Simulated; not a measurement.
# How far is PAW off for LiRhO₂?

```xyz
4
Lattice="1.5100 0.8718 4.7667 -1.5100 0.8718 4.7667 0.0000 -1.7436 4.7667" Properties=species:S:1:pos:R:3 pbc="T T T"
Li    0.0000    0.0000    7.1500
Rh    0.0000    0.0000    0.0000
O     0.0000    0.0000    3.5750
O     0.0000    0.0000   10.7250
```

Atom numbers follow the list: Li1, Rh2, O3, O4.

The cell comes from COD entry 1008161, which wasn't checked; take it as a given geometry. Its inner coordinates are ideal values, not refined ones.

All numbers are computed: DFT, PBE, PAW with the program's default frozen-core files, scalar-relativistic; DFT, PBE, all-electron LAPW, scalar-relativistic.

For PAW: a Γ-centred 14×14×14 k mesh, Fermi–Dirac smearing of 0.08 eV, cutoff 420 eV, no spin polarisation. LAPW targets a basis error of 1 meV/atom. The runs share mesh, smearing and spin set-up. Plane-wave (PAW) pressures include the program's estimate of the Pulay term.

Stress and pressure are positive in compression.

Levels count from the top of the valence band.

PAW results:

```
                       quantity     PAW
                 pressure (GPa)   -2.23
                stress xx (GPa)   -0.63
                stress zz (GPa)   -5.43
          force on O3, z (eV/Å)   1.247
                  band gap (eV)   1.184
 highest filled level at T (eV)  -0.591
   lowest empty level at T (eV)   1.906
 highest filled level at Γ (eV)  -0.616
   lowest empty level at Γ (eV)   1.883
highest filled level at H2 (eV)  -0.312
  lowest empty level at H2 (eV)   1.809
```

Problem. What does LAPW (all electrons) give for the same quantities?

Solution. 
| quantity | LAPW |
| --- | --- |
| pressure (GPa) | -2.27 |
| stress xx (GPa) | -0.66 |
| stress zz (GPa) | -5.48 |
| force on O3, z (eV/Å) | 1.245 |
| band gap (eV) | 1.181 |
| highest filled level at T (eV) | -0.594 |
| lowest empty level at T (eV) | 1.901 |
| highest filled level at Γ (eV) | -0.618 |
| lowest empty level at Γ (eV) | 1.878 |
| highest filled level at H2 (eV) | -0.313 |
| lowest empty level at H2 (eV) | 1.806 |

Run times: of two timed runs behind this (inputs of 4 atoms), the shorter took 39 s of wall time and the longer 3.3 min, on one thread of Arm Neoverse V1. Launch command: `dft run input.yaml --threads 1 --pin off --max-ram 3072MiB --backend cpu --events-out ev --progress --plain --runs-dir out`. The hosts were shared with other jobs. The program was a development build.
